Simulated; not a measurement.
# KHO: do the settings matter for the field gradients?

This input was run with an electronic-structure code:

```yaml
crystal:
  lattice:
    - [5.6468308475, 0.0, 0.0]
    - [0.0, 3.96829701, 0.0]
    - [-3.0203102286, 0.0, 7.2477770861]
  atoms:
    - { symbol: K, position: [0.72030019, 0.24636961, 0.43482919] }
    - { symbol: K, position: [0.72030019, 0.25363039, 0.93482919] }
    - { symbol: K, position: [0.27969981, 0.75363039, 0.56517081] }
    - { symbol: K, position: [0.27969981, 0.74636961, 0.06517081] }
    - { symbol: H, position: [0.06644028, 0.38749354, 0.26556364] }
    - { symbol: H, position: [0.06644028, 0.11250646, 0.76556364] }
    - { symbol: H, position: [0.93355972, 0.61250646, 0.73443636] }
    - { symbol: H, position: [0.93355972, 0.88749354, 0.23443636] }
    - { symbol: O, position: [0.20735387, 0.22894327, 0.28740237] }
    - { symbol: O, position: [0.20735387, 0.27105673, 0.78740237] }
    - { symbol: O, position: [0.79264613, 0.77105673, 0.71259763] }
    - { symbol: O, position: [0.79264613, 0.72894327, 0.21259763] }
kpoints:
  mp_grid: { grid: [5, 6, 3] }
scf:
  occupations: { method: cold, width: 0.005 }
  mixing: { algorithm: msr1, beta: 0.2, ndim: 2 }
hamiltonian:
  xc: pbe
  pseudopotentials: { kind: paw }
output:
  forces: true
  stress: true
  populations: true
  efg:
    quadrupole_moments_barn: { K: 0.0603, H: 0.00285783, O: -0.02558 }
    contact_densities: true
```

It converged. Of its output the block on the nuclei alone is shown, without the SCF iterations, energies, forces and stress (one atom of each set):

```
--- PAW observables at the nuclei: V_zz in 10²¹ V/m², potentials from the cell's mean, atoms counted from 1 ---
  atom   1  K  V_zz =    -1.344090   η = 0.4447   by run symmetry: allowed   C_q = -1.9597 MHz
            electrostatic potential = -2064.068008 V   contact ρ = 34767.469578 e/Å³
  atom   5  H  V_zz =    +3.832926   η = 0.0118   by run symmetry: allowed   C_q = +0.2649 MHz
            electrostatic potential = -37.961920 V   contact ρ = 3.061048 e/Å³
  atom   9  O  V_zz =   +11.423249   η = 0.0819   by run symmetry: allowed   C_q = -7.0655 MHz
            electrostatic potential = -620.140993 V   contact ρ = 2156.275348 e/Å³
```

**Question.** Can these gradients be trusted, and how do they compare with a run on standard settings?

**Answer.** They agree with the standard run. Against the standard input the change is `scf.occupations.method`: fermi_dirac → cold; `scf.occupations.width`: 0.02 → 0.005; `scf.mixing.algorithm`: not typed → msr1; `scf.mixing.beta`: not typed → 0.2; `scf.mixing.ndim`: not typed → 2. A site carries the number of its first atom; V_zz in 10²¹ V/m².

| site | V_zz standard | η standard | V_zz here | η here |
| --- | --- | --- | --- | --- |
| K | -1.34 | 0.44 | -1.34 | 0.44 |
| H | 3.83 | 0.01 | 3.83 | 0.01 |
| O | 11.42 | 0.08 | 11.42 | 0.08 |

All printed values agree. The gap of 4.0 eV is far wider than the smearing, so the levels stay full or empty whatever the smearing's form; with a small gap this would fail. SCF iterations: 6 and 8.

On the reference run: The largest force is 0.3 eV/Å, so the atoms aren't at the calculated equilibrium and relaxing them would move these values.

Timing: of two timed runs behind this (inputs of 12 atoms), the shorter took 23 s of wall time and the longer 24 s, on one thread of Intel Xeon Platinum 8375C (Ice Lake). Launch command: `dft run input.yaml --threads 1 --pin off --max-ram 2560MiB --backend cpu --events-out ev --progress --plain --runs-dir out`. The hosts were shared, and the program was a development build.
